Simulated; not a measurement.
Input, command and steps of a relaxation.

```yaml
crystal:
  lattice:
    - [-2.0426277501, 2.0426277501, 4.7702562014]
    - [2.0426277501, -2.0426277501, 4.7702562014]
    - [2.0426277501, 2.0426277501, -4.7702562014]
  atoms:
    - { symbol: "Y", position: [0.0, 0.0, 0.0] }
    - { symbol: Si, position: [0.3726912548, 0.3726912548, 0.0] }
    - { symbol: Si, position: [0.6273087452, 0.6273087452, 0.0] }
    - { symbol: Os, position: [0.75, 0.25, 0.5] }
    - { symbol: Os, position: [0.25, 0.75, 0.5] }
basis:
  ecutwfc: 420
kpoints:
  mp_grid: { grid: [12, 12, 12] }
hamiltonian:
  xc: pbesol
scf:
  occupations: { method: gaussian, width: 0.1 }
output:
  forces: true
  stress: true
  eigenvalues: true
relax:
  adjacent_minimum: "off"
  f_tol: 0.01
  max_steps: 30
  cell: { stress_tol: 0.1, fix: [volume] }
```

```bash
dft run input.yaml --threads 1 --pin off --max-ram 2560MiB --backend cpu --events-out ev --progress --plain --runs-dir out
```

Method: DFT PBEsol, scalar-relativistic, plane waves, PAW.

The volume is held at 0.97 times that of the relaxed cell.

Of 4 frames 3 are shown, positions in Å and forces in eV/Å; the SCF threshold varies from step to step. Steps run on the plane waves of an earlier cell, with a Pulay correction in the pressure. The basis is chosen afresh for the last frame, the zero of the energies, and at times for earlier ones too; energy and pressure step there, also at an unchanged geometry.

```xyz
5
Lattice="-2.0426 2.0426 4.7703 2.0426 -2.0426 4.7703 2.0426 2.0426 -4.7703" Properties=species:S:1:pos:R:3:forces:R:3 pbc="T T T" step=1 free_energy_over_end_meV_per_atom=1.15 pressure_GPa=6.65
Y     0.0000    0.0000    0.0000    0.0000    0.0000    0.0000
Si    0.0000    0.0000    3.5557    0.0000    0.0000    0.3422
Si    0.0000    0.0000    5.9848    0.0000    0.0000   -0.3422
Os    0.0000    2.0426    2.3851    0.0000    0.0000    0.0000
Os    2.0426    0.0000    2.3851    0.0000    0.0000    0.0000
5
Lattice="-2.0433 2.0433 4.7670 2.0433 -2.0433 4.7670 2.0433 2.0433 -4.7670" Properties=species:S:1:pos:R:3:forces:R:3 pbc="T T T" step=2 free_energy_over_end_meV_per_atom=0.14 pressure_GPa=6.14
Y     0.0000    0.0000    0.0000    0.0000    0.0000    0.0000
Si    0.0000    0.0000    3.5640    0.0000    0.0000    0.1073
Si    0.0000    0.0000    5.9701    0.0000    0.0000   -0.1073
Os    0.0000    2.0433    2.3835    0.0000    0.0000    0.0000
Os    2.0433    0.0000    2.3835    0.0000    0.0000    0.0000
5
Lattice="-2.0411 2.0411 4.7772 2.0411 -2.0411 4.7772 2.0411 2.0411 -4.7772" Properties=species:S:1:pos:R:3:forces:R:3 pbc="T T T" step=4 free_energy_over_end_meV_per_atom=0.00 pressure_GPa=5.88
Y     0.0000    0.0000    0.0000    0.0000    0.0000    0.0000
Si    0.0000    0.0000    3.5787    0.0000    0.0000   -0.0014
Si    0.0000    0.0000    5.9757    0.0000    0.0000    0.0014
Os    0.0000    2.0411    2.3886    0.0000    0.0000    0.0000
Os    2.0411    0.0000    2.3886    0.0000    0.0000    0.0000
```

It took 86 s on 1 thread of Arm Neoverse V2, on a shared host, peak memory 0.61 GiB.

Spin–orbit coupling is left out, which can shift energies with elements as heavy as these.